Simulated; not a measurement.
## Relaxed lattice of Al₂Ru against the functional

Method: plane-wave DFT with PAW (420 eV, 500 eV for r²SCAN). Each run relaxes cell and atoms to zero pressure from this start:

```cif
data_structure
_symmetry_space_group_name_H-M 'P 1'
_symmetry_Int_Tables_number 1
_cell_length_a 5.9333
_cell_length_b 4.9819
_cell_length_c 4.6317
_cell_angle_alpha 76.123
_cell_angle_beta 54.602
_cell_angle_gamma 49.275
_cell_volume 82.44
loop_
_atom_site_label
_atom_site_type_symbol
_atom_site_fract_x
_atom_site_fract_y
_atom_site_fract_z
_atom_site_occupancy
Al1 Al 0.07906 0.42094 0.07906 1
Al2 Al 0.42094 0.07906 0.42094 1
Al3 Al 0.17094 0.82906 0.17094 1
Al4 Al 0.82906 0.17094 0.82906 1
Ru1 Ru 0.75000 0.75000 0.75000 1
Ru2 Ru 0.50000 0.50000 0.50000 1
```

- Γ-centred k-mesh: 10×10×10
- occupation rule: Gaussian smearing, 0.01 eV
- spin treatment: unpolarised

Lengths are those of the conventional cell, space group Fddd.

```
functional a (Å) b (Å) c (Å) volume (Å³/atom) gap on mesh (eV)
       LDA  4.664  7.917  8.702             13.39              0.08
    PBEsol  4.701  7.975  8.770             13.70              0.08
       PBE  4.738  8.053  8.835             14.05              0.09
    r2SCAN  4.707  7.979  8.783             13.74              0.18
```

Cost: 4 runs of about 3.4 core-minutes in all, on Intel Xeon 6975P-C (Granite Rapids) (shared hosts).